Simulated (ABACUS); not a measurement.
Runs of ABACUS 3.10.1 on InP. It takes space group P6_3mc (No. 186, hexagonal). Conventional cell: a = 4.168 Å, b = 4.168 Å, c = 6.840 Å, α = 90.00°, β = 90.00°, γ = 120.00°. In (site symmetry 3m) is surrounded by 4 P at 2.55 to 2.56 Å. P (site symmetry 3m) is surrounded by 4 In at 2.55 to 2.56 Å. Measurements of this composition are mostly on another form, of space group No. 216.

| level | potentials or basis | cutoff (eV) | SCF threshold on the density | eigensolver | gap on the mesh (eV) | pressure (GPa) |
| --- | --- | --- | --- | --- | --- | --- |
| PBEsol | PseudoDojo NC SR 0.4.1 PBEsol standard, plane waves | 966 | 1e-08 | dav | 0.55 | -0.8 |
| PBEsol | SG15 ONCV 1.2 PBE, DZP LCAO (the cutoffs set its grid) | 1361 | 1e-07 | genelpa | (a) | 0.5 |
| WC | SG15 ONCV 1.2 PBE, DZP LCAO (the cutoffs set its grid) | 1361 | 1e-07 | genelpa | (c) | 0.5 |
| revPBE | SG15 ONCV 1.2 PBE, DZP LCAO (the cutoffs set its grid) | 1361 | 1e-07 | genelpa | 0.80 | (b) |
| r2SCAN | SG15 ONCV 1.2 PBE, DZP LCAO (the cutoffs set its grid) | 1361 | 1e-07 | genelpa | 0.74 | -0.2 |

Alike in all rows: task single point; no spin polarisation; cell as given; k mesh 7 × 7 × 4; smearing fermi-dirac 0.05 eV.

Fill in the values left out.

(a) 0.67; (b) 4.0; (c) 0.65.

Caveats: spin-orbit coupling is left out, which moves the levels of the heavy elements; the atomic orbitals were generated for these runs and aren't a published set (some runs); the potentials were made for another functional, which shifts forces and pressure (some runs); the basis of atomic orbitals isn't converged, which shifts pressures, moduli and gaps (some runs); there are fewer bands than atomic start orbitals, so a level may be missed at k points of high symmetry (some runs).

A k mesh can miss the band edges, and the runs leave out spin-orbit coupling on In.

Runs at the PBE level aren't shown here.

Wall time of the runs with 4 atoms in the input: WC single point, 14 s; PBEsol single point (2 runs), 11 to 17 s each; revPBE single point, 15 s; r2SCAN single point, 48 s. They ran on 4 MPI ranks of Intel Xeon 6975P-C (Granite Rapids) or Intel Xeon Platinum 8375C (Ice Lake). This isn't a like-for-like benchmark. The hosts were shared with other jobs, which can slow a run.
